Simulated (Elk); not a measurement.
## Compton profiles of InP (F-43m)

```
CELL_PARAMETERS angstrom
0.00000 2.93050 2.93050
2.93050 0.00000 2.93050
2.93050 2.93050 0.00000
ATOMIC_POSITIONS crystal
In 0.00000 0.00000 0.00000
P 0.75000 0.75000 0.75000
```

Unless marked otherwise, the numbers come from PBEsol, all-electron APW+lo in Elk 11.2.3 with local patches, scalar-relativistic. k mesh 8×8×8, Fermi-Dirac smearing of 0.027 eV, RKmax 7.5. Cell and positions are as listed in the database, not relaxed.

The momentum density of the 24 electrons in bands (cores left out) is summed up to 8 bohr⁻¹ and integrated over planes: J(p) = ∬ ρ(p) d²p⊥, in electrons a cell per bohr⁻¹, impulse approximation, no correlation correction.

(1) What are the directional profiles (Cartesian directions)?

(2) How many electrons have |p| along the first direction under 4 bohr⁻¹, and how large is the anisotropy?

Answers

(1) 

```csv
p (bohr⁻¹),J[100],J[110],J[111]
0.00,8.972,8.929,8.935
0.25,8.667,8.562,8.521
0.50,7.287,7.227,7.386
0.75,5.297,5.604,5.423
1.00,3.883,3.773,3.857
1.25,3.223,3.204,3.210
1.50,2.730,2.755,2.728
1.75,2.273,2.248,2.268
2.00,1.838,1.831,1.832
2.25,1.448,1.455,1.435
2.50,1.110,1.102,1.097
2.75,0.833,0.830,0.829
3.00,0.613,0.618,0.620
3.25,0.444,0.446,0.453
3.50,0.321,0.317,0.324
3.75,0.231,0.232,0.229
4.00,0.167,0.170,0.163
```

(2) Twice the area under J[100] is 22.38 (the cutoff trims the planes, and the coarse grid in p adds an error of a per cent or so) of 24; the rest lies at higher momentum, in the tails that orthogonality to the cores and any tightly bound shells give, or beyond the cutoff. Against J[100], the largest difference is J[110] − J[100] near p = 0.75, 0.307, or 3.4 % of J(0).

Known limits: an audit marked the listed cell as up to 0.3 per cent off later refinements; this read-out of Elk was held against a second program or published values on a few crystals only; momentum cutoff trims the tails of tight shells.

Cost: the Elk run behind this (2 atoms in its input, one SCF iteration) took 87 s on one thread of Arm Neoverse V1. Launch command: `OMP_NUM_THREADS=1 elk`. The host was shared with other jobs, which can slow a run.
